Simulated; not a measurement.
# WN2: a line through a two-coordinate scan, part 2 of 2

Aim: follow the energy of WN₂ (P-6m2, No. 187; 3 atoms in the cell) along one coordinate, shift of N2 along [0 0 1], with the other held at volume per atom at fixed shape = 9.201 Å³.

DFT PBE, scalar-relativistic, plane waves, PAW. The steps go on from the part before.

### Step 9. Point (0.000 Å, 9.201 Å³)

input.yaml reads:

```yaml
crystal:
  lattice:
    - [2.8776844941, 0.0, 0.0]
    - [-1.438842247, 2.492147876, 0.0]
    - [0.0, 0.0, 3.8489236869]
  atoms:
    - { symbol: W, position: [0.6666666667, 0.3333333333, 0.5] }
    - { symbol: "N", position: [1.0, 0.0, 0.8182524167] }
    - { symbol: "N", position: [1.0, 0.0, 0.1817475833] }
basis:
  ecutwfc: 520.0
kpoints:
  mp_grid: { grid: [12, 12, 8] }
hamiltonian:
  xc: pbe
scf:
  occupations: { method: gaussian, width: 0.05 }
output:
  forces: true
  stress: true
  eigenvalues: true
```

On the command line:

```
$ dft run input.yaml --threads 1 --pin off --max-ram 2048MiB --backend cpu --events-out ev --progress --plain --runs-dir out
```

Output, cut to the lines that bear on the results:

```text
Warning: RAYON_NUM_THREADS=1 ignored (pool sized by the plan → 1); use --threads N
[...]
Pseudopotentials: kind: paw
Pseudopotential: W, paw, valence charge 14, recommended cutoff 420 eV (normal), W.paw
Pseudopotential: N, paw, valence charge 5, recommended cutoff 420 eV (normal), N.paw
Functional definition: PBE
[...]
Crystal: 3 atoms, lattice volume = 27.603 Å³
Basis set: ecut = 520 eV, 747 PW (Γ), exchange–correlation on 48×48×60 points (8 copies of the dense FFT grid, shifted against one another)
Bands: 16, of which v1, the nominal top of the filled ones, is band 12 counted from 1 (11 counted from 0)
Symmetry: 12 space group operations
Space group: P-6m2 (ITA 187), of the structure as read, at distance tolerance 3.0e-5 Å
k-points: 95 of 1152 (time reversal used)
[...]
SCF iter   1: F=—  HF=-11153.543097 eV  |F-HF|=—  |Δ(HF+E_count)|=         —  Δρ=1.19e-2  dr2=1.78e-2  ethr=1.77e-3  ⟨swp⟩=6.0  Hψ=8171  notcnv=0
[...]
SCF iter   6: F=-11153.543539 eV  HF=-11153.543539 eV  |F-HF|=1.18e-9  |Δ(HF+E_count)|=   3.15e-8  Δρ=4.77e-6  dr2=1.85e-9  ethr=2.41e-10  ⟨swp⟩=3.1  Hψ=6010  notcnv=0
[...]
SCF converged after 6 iterations
Free energy (F): -11153.543539 eV
[...]
E sigma→0 (E₀):  -11153.543539 eV
Fermi energy:    19.226444 eV
[...]
--- Forces (eV/Å), atoms counted from 1 ---
  atom   1  W      0.00000000     0.00000000     0.00000000
  atom   2  N      0.00000000     0.00000000     0.21167711
  atom   3  N      0.00000000     0.00000000    -0.21167711
[...]
--- Stress (GPa, compression-positive) ---
       17.870815       0.000000       0.000000
        0.000000      17.870815      -0.000000
        0.000000      -0.000000      24.001415
  P = ⅓ Tr σ = 19.9143 GPa (199.143 kbar)
--- Band table (eV; the first three rows and the last of 95) ---
  k-point 0: bands = ["-56.0680", "-20.3587", "-20.0794", "-20.0794", "-2.5543", "6.5709", "7.0104", "12.2376", "12.2376", "16.3906", "16.3906", "17.3785", "19.9992", "19.9992", "22.2225", "23.0666"]
[...]
```

It took 2.2 s on 1 thread of Intel Xeon 6975P-C (Granite Rapids), shared host; peak memory 0.41 GiB.

Energy on the map's scale: 28 meV/atom.

### Step 10. The run at (0.034 Å, 9.201 Å³)

Edit input.yaml of step 9 so:

```diff
@@ -7,4 +7,4 @@
     - { symbol: W, position: [0.6666666667, 0.3333333333, 0.5] }
-    - { symbol: "N", position: [1.0, 0.0, 0.8182524167] }
-    - { symbol: "N", position: [1.0, 0.0, 0.1817475833] }
+    - { symbol: "N", position: [1.0, 0.0, 0.8269935021] }
+    - { symbol: "N", position: [1.0, 0.0, 0.1730064979] }
 basis:
@@ -21 +21,5 @@
   eigenvalues: true
+  write_density: true
+  write_potential: true
+  elf: true
+  volumetric_format: npy
```

On the command line:

```
$ dft run input.yaml --threads 1 --pin off --max-ram 2048MiB --backend cpu --events-out ev --progress --plain --runs-dir out
```

Output:

```text
[... 32 lines left out ...]
SCF 1 converged in 6 iterations: F = -11153.472060 eV  dr2 = 2.44e-9
SCF converged after 6 iterations
Free energy (F): -11153.472060 eV
Harris-Foulkes:  -11153.472060 eV  (|F-HF|=3.71e-10)
Internal energy: -11153.472060 eV  (E = F + TS)
E sigma→0 (E₀):  -11153.472060 eV
Fermi energy:    19.230752 eV
--- Per-component energies (eV) ---
  E_band       = -69.156677
  E_kinetic    = 721.044378
  E_local      = -1021.573138  (includes V_loc(G=0)·N_el)
  E_nonlocal   = 91.017084
  E_hartree    = 348.962392
  E_xc         = -388.586178
  E_vxc        = -393.589609  (∫ρ·V_xc dr)
  E_paw        = -8817.650523  (= ΣΔE_a)
  E_vpaw       = -163.980077  (= ΣTr[D̂ρ^β])
  E_aug_tail   = -0.000006  (compensation charges beyond the density's cutoff)
  E_ewald      = -2086.686069
  E_smearing   = -0.000000  (= −TS)
  E_closure    = 0.000000  (closes the sum)
  Σ components = -11153.472060   (vs F -11153.472060, Δ=0.00e0)
--- Forces (eV/Å), atoms counted from 1 ---
  atom   1  W      0.00000000     0.00000000     0.00000000
  atom   2  N      0.00000000     0.00000000    -2.47615808
  atom   3  N      0.00000000     0.00000000     2.47615808
  max |Σ_I F_I| component: 7.77e-16 eV/Å
--- Stress (GPa, compression-positive) ---
       12.968086       0.000000       0.000000
        0.000000      12.968086      -0.000000
        0.000000      -0.000000      33.008226
  P = ⅓ Tr σ = 19.6481 GPa (196.481 kbar)
--- Band table (eV; the first three rows and the last of 95) ---
  k-point 0: bands = ["-56.0376", "-20.3189", "-20.0318", "-20.0318", "-3.1299", "6.7640", "6.9328", "12.2072", "12.2072", "16.7441", "16.7441", "17.0046", "19.6075", "19.6075", "22.2893", "23.1722"]
  k-point 1: bands = ["-56.0375", "-20.3263", "-20.0315", "-20.0315", "-3.0220", "5.3475", "8.4598", "12.2905", "12.2905", "16.3219", "16.3219", "16.9127", "20.0172", "20.0172", "22.3486", "23.1192"]
  k-point 2: bands = ["-56.0373", "-20.3440", "-20.0308", "-20.0308", "-2.7365", "4.0542", "10.0895", "12.5302", "12.5302", "15.5126", "15.5126", "16.5478", "20.6820", "20.6820", "22.6121", "23.1032"]
  k-point 94: bands = ["-55.9582", "-20.7478", "-20.6333", "-20.1361", "-1.8279", "5.2617", "9.2667", "10.5840", "11.8506", "15.0198", "15.0259", "18.8540", "20.6645", "20.6938", "22.7086", "24.4704"]
```

Run time: 3 s. Hardware: 1 thread of Intel Xeon 6975P-C (Granite Rapids), shared host; peak memory 0.42 GiB.

Density in a lattice plane of the grid's cell (edges 2.88 and 3.85 Å, at 1.000 of the third edge), which holds N.

Ten even steps from ' ' (0.08 e/Å³) to '@' (3.76 e/Å³):
```
##**++--..                  ..--++**
%%%%**==::..              ..::==**%%
@@@@%%**--..              ..--**%%@@
@@@@%%**--::..          ..::--**%%@@
%%%%##++--....          ....--++##%%
++++==--::....          ....::--==++
::::::::......................::::::
................::::::..............
          ....::------::....        
          ..::::------::::..        
          ....::------::....        
................::::::..............
::::::::......................::::::
++++==--::....          ....::--==++
%%%%##++--....          ....--++##%%
@@@@%%**--::..          ..::--**%%@@
@@@@%%**--..              ..--**%%@@
%%%%**==::..              ..::==**%%
##**++--..                  ..--++**
**++==::..                  ..::==++
```
Columns run along the first of these edges and rows up along the second, over one cell in 18 and 20 even steps from the bottom left corner. Atoms in the plane (fractional): N at (1.00, 0.83), N at (1.00, 0.17).

ELF in the same plane.

Ten even steps from ' ' (0.01) to '@' (0.87):
```
%%%%%%##++==::..      ..::==++##%%%%
::==**####**==::..  ..::==**####**==
  ..++##%%%%**--......--**%%%%##++..
  ::**%%@@@@##--::..::--##@@@@%%**::
--++%%@@@@%%++--......--++%%@@@@%%++
####%%@@%%**--..........--**%%@@%%##
######**++--::..........::--++**####
======--::::::::------::::::::--====
..........::::==++++++==::::........
..........::--==++**++==--::........
..........::::==++++++==::::........
======--::::::::------::::::::--====
######**++--::..........::--++**####
####%%@@%%**--..........--**%%@@%%##
--++%%@@@@%%++--......--++%%@@@@%%++
  ::**%%@@@@##--::..::--##@@@@%%**::
  ..++##%%%%**--......--**%%%%##++..
::==**####**==::..  ..::==**####**==
%%%%%%##++==::..      ..::==++##%%%%
@@@@%%**==--..          ..--==**%%@@
```
Columns run along the first of these edges and rows up along the second, over one cell in 18 and 20 even steps from the bottom left corner. Atoms in the plane (fractional): N at (1.00, 0.83), N at (1.00, 0.17).

Both are smooth fields of the valence electrons: close to the nuclei they are not physical.

The highest ELF values outside the cores: 0.87 on the N–N line, 0.7 Å from N; 0.87 on the N–W line, 0.7 Å from N; 0.65 between the atoms, 1.7 Å from W.

Energy on the map's scale: 51 meV/atom.

### Step 11. The run at (0.068 Å, 9.201 Å³)

input.yaml reads:

```yaml
crystal:
  lattice:
    - [2.8776844941, 0.0, 0.0]
    - [-1.438842247, 2.492147876, 0.0]
    - [0.0, 0.0, 3.8489236869]
  atoms:
    - { symbol: W, position: [0.6666666667, 0.3333333333, 0.5] }
    - { symbol: "N", position: [1.0, 0.0, 0.8357345875] }
    - { symbol: "N", position: [1.0, 0.0, 0.1642654125] }
basis:
  ecutwfc: 520.0
kpoints:
  mp_grid: { grid: [12, 12, 8] }
hamiltonian:
  xc: pbe
scf:
  occupations: { method: gaussian, width: 0.05 }
output:
  forces: true
  stress: true
  eigenvalues: true
```

On the command line:

```
$ dft run input.yaml --threads 1 --pin off --max-ram 2048MiB --backend cpu --events-out ev --progress --plain --runs-dir out
```

Output, cut to the lines that bear on the results:

```text
[...]
SCF converged after 6 iterations
Free energy (F): -11153.187802 eV
[...]
E sigma→0 (E₀):  -11153.187780 eV
Entropy (-TS):   -0.000043 eV (-0.014 meV/atom)
Fermi energy:    19.194543 eV
[...]
--- Forces (eV/Å), atoms counted from 1 ---
  atom   1  W      0.00000000     0.00000000     0.00000000
  atom   2  N      0.00000000     0.00000000    -6.16889459
  atom   3  N      0.00000000     0.00000000     6.16889459
[...]
--- Stress (GPa, compression-positive) ---
        8.966854       0.000000       0.000000
        0.000000       8.966854      -0.000000
        0.000000      -0.000000      50.735418
  P = ⅓ Tr σ = 22.8897 GPa (228.897 kbar)
--- Band table (eV; the first three rows and the last of 95) ---
  k-point 0: bands = ["-55.9873", "-20.2644", "-19.9680", "-19.9680", "-3.8348", "6.8544", "6.9631", "12.0800", "12.0800", "16.6503", "17.1167", "17.1167", "19.2453", "19.2453", "22.3528", "23.3160"]
[...]
```

Run time: 2.2 s. Hardware: 1 thread of Intel Xeon 6975P-C (Granite Rapids), shared host; peak memory 0.41 GiB.

Energy on the map's scale: 146 meV/atom.

### Step 12. The run at (0.103 Å, 9.201 Å³)

Edit input.yaml of step 11 so:

```diff
@@ -7,4 +7,4 @@
     - { symbol: W, position: [0.6666666667, 0.3333333333, 0.5] }
-    - { symbol: "N", position: [1.0, 0.0, 0.8357345875] }
-    - { symbol: "N", position: [1.0, 0.0, 0.1642654125] }
+    - { symbol: "N", position: [1.0, 0.0, 0.8444756729] }
+    - { symbol: "N", position: [1.0, 0.0, 0.1555243271] }
 basis:
```

On the command line:

```
$ dft run input.yaml --threads 1 --pin off --max-ram 2048MiB --backend cpu --events-out ev --progress --plain --runs-dir out
```

Output, cut to the lines that bear on the results:

```text
[...]
SCF converged after 6 iterations
Free energy (F): -11152.614911 eV
[...]
E sigma→0 (E₀):  -11152.614788 eV
Entropy (-TS):   -0.000247 eV (-0.082 meV/atom)
Fermi energy:    19.030678 eV
[...]
--- Forces (eV/Å), atoms counted from 1 ---
  atom   1  W      0.00000000     0.00000000     0.00000000
  atom   2  N     -0.00000000     0.00000000   -11.05509603
  atom   3  N      0.00000000     0.00000000    11.05509603
[...]
--- Stress (GPa, compression-positive) ---
        5.945164       0.000000       0.000000
        0.000000       5.945164      -0.000000
        0.000000      -0.000000      79.411649
  P = ⅓ Tr σ = 30.4340 GPa (304.340 kbar)
--- Band table (eV; the first three rows and the last of 95) ---
  k-point 0: bands = ["-55.8986", "-20.1834", "-19.8686", "-19.8686", "-4.6730", "6.7702", "7.1543", "11.8273", "11.8273", "16.3229", "17.5045", "17.5045", "18.9330", "18.9330", "22.4091", "23.5061"]
[...]
```

Run time: 2.2 s. Hardware: 1 thread of Intel Xeon 6975P-C (Granite Rapids), shared host; peak memory 0.41 GiB.

On the map this point reads 337 meV/atom.

### Step 13. Point (0.137 Å, 9.201 Å³)

Edit input.yaml of step 12 so:

```diff
@@ -7,4 +7,4 @@
     - { symbol: W, position: [0.6666666667, 0.3333333333, 0.5] }
-    - { symbol: "N", position: [1.0, 0.0, 0.8444756729] }
-    - { symbol: "N", position: [1.0, 0.0, 0.1555243271] }
+    - { symbol: "N", position: [1.0, 0.0, 0.8532167583] }
+    - { symbol: "N", position: [1.0, 0.0, 0.1467832417] }
 basis:
```

On the command line:

```
$ dft run input.yaml --threads 1 --pin off --max-ram 2048MiB --backend cpu --events-out ev --progress --plain --runs-dir out
```

Output, cut to the lines that bear on the results:

```text
[...]
SCF converged after 7 iterations
Free energy (F): -11151.660831 eV
[...]
E sigma→0 (E₀):  -11151.660735 eV
Entropy (-TS):   -0.000192 eV (-0.064 meV/atom)
Fermi energy:    19.143002 eV
[...]
--- Forces (eV/Å), atoms counted from 1 ---
  atom   1  W      0.00000000     0.00000000     0.00000000
  atom   2  N     -0.00000000     0.00000000   -17.73604856
  atom   3  N      0.00000000     0.00000000    17.73604856
[...]
--- Stress (GPa, compression-positive) ---
        3.711499       0.000000       0.000000
        0.000000       3.711499      -0.000000
        0.000000      -0.000000     122.076928
  P = ⅓ Tr σ = 43.1666 GPa (431.666 kbar)
--- Band table (eV; the first three rows and the last of 95) ---
  k-point 0: bands = ["-55.7428", "-20.0486", "-19.7069", "-19.7069", "-5.6565", "6.6720", "7.3241", "11.4093", "11.4093", "16.0355", "17.9090", "17.9090", "18.6986", "18.6986", "22.4537", "23.7534"]
[...]
```

It took 2.6 s on 1 thread of Intel Xeon 6975P-C (Granite Rapids), shared host; peak memory 0.41 GiB.

On the map this point reads 655 meV/atom.

### Step 14. Point (0.171 Å, 9.201 Å³)

Edit input.yaml of step 13 so:

```diff
@@ -7,4 +7,4 @@
     - { symbol: W, position: [0.6666666667, 0.3333333333, 0.5] }
-    - { symbol: "N", position: [1.0, 0.0, 0.8532167583] }
-    - { symbol: "N", position: [1.0, 0.0, 0.1467832417] }
+    - { symbol: "N", position: [1.0, 0.0, 0.8619578437] }
+    - { symbol: "N", position: [1.0, 0.0, 0.1380421563] }
 basis:
```

On the command line:

```
$ dft run input.yaml --threads 1 --pin off --max-ram 2048MiB --backend cpu --events-out ev --progress --plain --runs-dir out
```

Output, cut to the lines that bear on the results:

```text
Warning: RAYON_NUM_THREADS=1 ignored (pool sized by the plan → 1); use --threads N
[...]
Pseudopotentials: kind: paw
Pseudopotential: W, paw, valence charge 14, recommended cutoff 420 eV (normal), W.paw
Pseudopotential: N, paw, valence charge 5, recommended cutoff 420 eV (normal), N.paw
Functional definition: PBE
[...]
Crystal: 3 atoms, lattice volume = 27.603 Å³
Basis set: ecut = 520 eV, 747 PW (Γ), exchange–correlation on 48×48×60 points (8 copies of the dense FFT grid, shifted against one another)
Bands: 16, of which v1, the nominal top of the filled ones, is band 12 counted from 1 (11 counted from 0)
Symmetry: 12 space group operations
Space group: P-6m2 (ITA 187), of the structure as read, at distance tolerance 3.0e-5 Å
k-points: 95 of 1152 (time reversal used)
[...]
SCF iter   1: F=—  HF=-11150.200604 eV  |F-HF|=—  |Δ(HF+E_count)|=         —  Δρ=2.57e-2  dr2=2.49e-1  ethr=1.77e-3  ⟨swp⟩=6.0  Hψ=8219  notcnv=0
[...]
SCF iter   6: F=-11150.161049 eV  HF=-11150.161049 eV  |F-HF|=9.29e-9  |Δ(HF+E_count)|=   5.33e-7  Δρ=8.68e-6  dr2=6.59e-9  ethr=4.17e-10  ⟨swp⟩=7.3  Hψ=7603  notcnv=0
[...]
SCF converged after 6 iterations
Free energy (F): -11150.161049 eV
[...]
E sigma→0 (E₀):  -11150.160791 eV
Entropy (-TS):   -0.000516 eV (-0.172 meV/atom)
Fermi energy:    19.290059 eV
[...]
--- Forces (eV/Å), atoms counted from 1 ---
  atom   1  W      0.00000000     0.00000000     0.00000000
  atom   2  N     -0.00000000     0.00000000   -27.50585958
  atom   3  N      0.00000000     0.00000000    27.50585958
[...]
--- Stress (GPa, compression-positive) ---
        2.819940       0.000000       0.000000
        0.000000       2.819940      -0.000000
        0.000000      -0.000000     182.081109
  P = ⅓ Tr σ = 62.5737 GPa (625.737 kbar)
--- Band table (eV; the first three rows and the last of 95) ---
  k-point 0: bands = ["-55.5213", "-19.8610", "-19.4836", "-19.4836", "-6.7796", "6.5566", "7.4745", "10.7945", "10.7945", "15.7922", "18.3345", "18.3345", "18.5591", "18.5591", "22.4850", "24.0681"]
[...]
```

It took 2.3 s on 1 thread of Intel Xeon 6975P-C (Granite Rapids), shared host; peak memory 0.4 GiB.

That is 1155 meV/atom from the zero.

### Step 15. The line in numbers

The summary covers parts 1 to 2.

```
shift of N2 along [0 0 1], its symmetry partners moved as symmetry demands (measured in the relaxed cell) (Å)  step  energy (meV/atom)  slope (meV/atom per Å)  pressure (GPa)  band gap on the k-mesh (eV)  largest force on an atom (eV/Å)
                                                                                                       −0.171     3                467                   −4145            53.9                         0.00                              6.3
                                                                                                       −0.137     5                335                   −3583            44.4                         0.00                              5.5
                                                                                                       −0.103     6                218                   −3168            35.4                         0.10                              4.8
                                                                                                       −0.068     7                122                   −2410            28.3                         0.93                              3.7
                                                                                                       −0.034     8                 56                   −1436            23.0                         1.13                              2.2
                                                                                                        0.000     9                 28                    −139            19.9                         1.26                              0.2
                                                                                                        0.034    10                 51                    1624            19.6                         0.75                              2.5
                                                                                                        0.068    11                146                    4046            22.9                         0.10                              6.2
                                                                                                        0.103    12                337                    7250            30.4                         0.00                             11.1
                                                                                                        0.137    13                655                   11632            43.2                         0.00                             17.7
                                                                                                        0.171    14               1155                   18039            62.6                         0.00                             27.5
```

Energies count from the relaxed crystal. Slopes come from the forces (and the stress, where the cell changes), not from differences of energies.

| run | outcome |
| --- | --- |
| step 4, run with xc_grid 2 (against step 3) | 0.0 meV/atom |

**Reading.** The lowest point of the line is at 0.000 Å, 28 meV/atom from the zero. Energies and slopes round the minimum, fitted together, put the minimum at 0.0031 Å, with a curvature of about 45000 meV/atom per Å². The well is lopsided: two grid steps out, the energy rises by 95 meV/atom towards smaller values and 119 meV/atom towards larger ones. The highest point computed, at 0.171 Å, lies 1127 meV/atom above the lowest. The gap on the mesh reads zero on part of the line; semilocal functionals close small gaps early. This is one cut through a surface in two coordinates; the map's lowest point lies off it. A rigid map gives upper bounds: relaxing the other coordinates can only lower a point. The gap on the mesh closes on part of the grid. These runs have no spin-orbit coupling; with W it would split and shift bands. Where forces pass 15 eV/Å atoms stand far too close, the PAW spheres overlap strongly and those numbers are rough.
